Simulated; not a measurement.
All numbers below come from DFT PBE, scalar-relativistic, plane waves, PAW. All cells share a 420 eV cutoff and Γ-centred k meshes spaced at most about 0.3 Å⁻¹ (about 0.25 or finer for metals, 2π included). No spin polarisation in the final relaxations.

These are static total energies at zero pressure.

Two forms of ZrSeS were relaxed alike.

A.

```yaml
crystal:
  lattice:
    - [-2.43700, 2.60399, 3.47973]
    - [2.43700, -2.60399, 3.47973]
    - [2.43700, 2.60399, -3.47973]
  atoms:
    - { symbol: Zr, position: [0.50000, 0.50000, 0.00000] }
    - { symbol: Se, position: [0.00000, 0.50000, 0.50000] }
    - { symbol: S, position: [0.50000, 0.00000, 0.50000] }
```

B.

```yaml
crystal:
  lattice:
    - [4.75657, 0.00000, 0.00000]
    - [-2.37828, 4.11931, 0.00000]
    - [0.00000, 0.00000, 7.28121]
  atoms:
    - { symbol: Zr, position: [0.00000, 0.00000, 0.50000] }
    - { symbol: Zr, position: [0.00000, 0.00000, 0.00000] }
    - { symbol: Se, position: [0.33333, 0.66667, 0.50000] }
    - { symbol: Se, position: [0.66667, 0.33333, 0.50000] }
    - { symbol: S, position: [0.33333, 0.66667, 0.00000] }
    - { symbol: S, position: [0.66667, 0.33333, 0.00000] }
```

Task: Which form is favoured at zero pressure, and by what margin per atom?

Result: A is lower, by 158 meV/atom. A has space group Immm (No. 71), 29.4 Å³/atom and no gap on its mesh; B has space group P6/mmm (No. 191), 23.8 Å³/atom and no gap. Counting S or Se atoms around Zr (for each partner element, those within 1.25 times its shortest distance or 1.15 times the sum of covalent radii, where it is the nearest in units of that sum or under 1.3), A has Zr 4 and B has Zr 6. Both come from invented guesses. A third cell relaxed alike, in P3m1 (a Materials Project cell), lies 0.93 eV/atom below the lower of the two.

Weakly bound directions are ill-defined at this level, which has no dispersion term (Immm), and this can change margins and order among such cells. Cells relaxed within their symmetry can be saddle points.

Cost: 3 of the runs behind this (PBE cell relaxation; inputs of 3 to 6 atoms) took 29 s to 5 min of wall time each, on one thread of Intel Xeon Platinum 8259CL (Skylake/Cascade Lake). Launch command: `dft run input.yaml --threads 1 --pin off --max-ram 2560MiB --backend cpu --events-out ev --progress --plain --runs-dir out`. The hosts were shared, so the times are rough. The program was a development build.
